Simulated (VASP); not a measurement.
Wanted: the native input for a VASP 6.6.1 run.

```yaml
Task: single point
Functional: PBE
Potentials_or_basis: VASP PAW PBE potentials, release 64 (H, Rh_pv)
Cutoff: 520 eV
k_mesh: 22 × 22 × 22
Occupations: gaussian, width 0.15 eV
Spin: no spin polarisation
Dipole_correction: no
Further_INCAR_settings: ALGO = Normal; EDIFF = 1e-07; NBANDS = 15
```

The structure of HRh lies in POSCAR:

```
HRh
1.0
    0.0000000000      2.0124788818      2.0124788818
    2.0124788818      0.0000000000      2.0124788818
    2.0124788818      2.0124788818      0.0000000000
H Rh
1 1
Direct
    0.5000000000      0.5000000000      0.5000000000
    0.0000000000      0.0000000000      0.0000000000
```

The cell comes from a database or a generator and needn't be the stable form of this composition.

These files were run (other wordings do the same):

INCAR

```
PREC     = Accurate       # precision mode
ENCUT    = 520            # plane-wave cutoff, eV
EDIFF    = 1E-7           # SCF threshold, eV
ISMEAR   = 0              # smearing method
SIGMA    = 0.15           # smearing width, eV
LREAL    = False          # projectors in reciprocal space
LASPH    = True           # aspherical terms in the spheres
NELM     = 100            # most SCF steps
ALGO     = Normal         # electronic algorithm
ISIF     = 2              # what is computed and relaxed
LWAVE    = False          # write WAVECAR
LCHARG   = True           # write CHGCAR
GGA      = PE             # functional
LELF     = True           # ELF
LVHAR    = True         
NBANDS   = 15             # bands
```

KPOINTS

```
Automatic mesh
0
Gamma
  22 22 22
```

Potentials or basis: VASP PAW PBE potentials, release 64 (H, Rh_pv).

Command:

```bash
$ cat potpaw_PBE.64/H/POTCAR potpaw_PBE.64/Rh_pv/POTCAR > POTCAR
$ mpirun -np 1 vasp_std > vasp.out
```

It gave:

```yaml
Pressure: 2.6 GPa
Band_gap_on_the_k_mesh: none (metal or under the smearing width)
```

Run time: 37 s on 1 thread of Intel(R) Xeon(R) Platinum 8488C (Sapphire Rapids) (shared host), peak memory 0.2 GiB.
